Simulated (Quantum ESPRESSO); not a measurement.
Input of a Quantum ESPRESSO 7.5 run:

Contents of run.py:

```python
import numpy as np
from ase.calculators.espresso import Espresso, EspressoProfile
from ase import Atoms

atoms = Atoms(['Cd', 'O', 'O', 'H', 'H'],
              cell=[[3.5155259648, 0.0, 0.0], [-1.7577629824, 3.0445347932, 0.0], [0.0, 0.0, 4.64297929]],
              scaled_positions=[[0.0, 0.0, 0.0], [0.3333333333, 0.6666666667, 0.240628], [0.6666666667, 0.3333333333, 0.759372], [0.3333333333, 0.6666666667, 0.44903928], [0.6666666667, 0.3333333333, 0.55096072]],
              pbc=True)

input_data = {
    'control': {'calculation': 'scf', 'prefix': 'pwscf', 'outdir': './tmp', 'tprnfor': True, 'tstress': True, 'disk_io': 'nowf'},
    'system': {'ecutwfc': 60.0, 'ecutrho': 480.0, 'nbnd': 20, 'occupations': 'smearing', 'smearing': 'fd', 'degauss': 0.00367493},
    'electrons': {'conv_thr': 1e-09, 'electron_maxstep': 120, 'mixing_beta': 0.5},
}
pseudopotentials = {'O': 'O.pbe-n-kjpaw_psl.0.1.UPF', 'H': 'H.pbe-rrkjus_psl.1.0.0.UPF', 'Cd': 'Cd.pbe-dn-rrkjus_psl.0.3.1.UPF'}
profile = EspressoProfile(command='pw.x', pseudo_dir='pseudo')
dft = Espresso(profile=profile, input_data=input_data, pseudopotentials=pseudopotentials, kpts=(9, 9, 6), koffset=(0, 0, 0))
atoms.calc = dft

print(f'energy {atoms.get_potential_energy():.8f} eV')
print('forces (eV/A)')
print(np.round(atoms.get_forces(), 6))
print('stress (eV/A^3, Voigt)')
print(np.round(atoms.get_stress(), 8))
print(f'Fermi level {dft.get_fermi_level():.4f} eV')
```

Potentials or basis: SSSP 1.3 efficiency PBE.

The run is started by

```bash
$ OMP_NUM_THREADS=1 python run.py
```

(1) What does it give for the largest force?

(2) Predict the pressure.

(3) What does it give for the band gap on the k mesh?

Answers

(1) 0.281 eV/Å.

(2) 3.6 GPa.

(3) 1.73 eV, indirect (least direct gap 2.06 eV).

Caveat: an odd mesh through Γ misses points on the zone boundary, where band edges often lie.

Run time: the PBE single point behind this (5 atoms in its input) took 64 s of wall time on one thread of Arm Neoverse V1. The host was shared with other jobs.
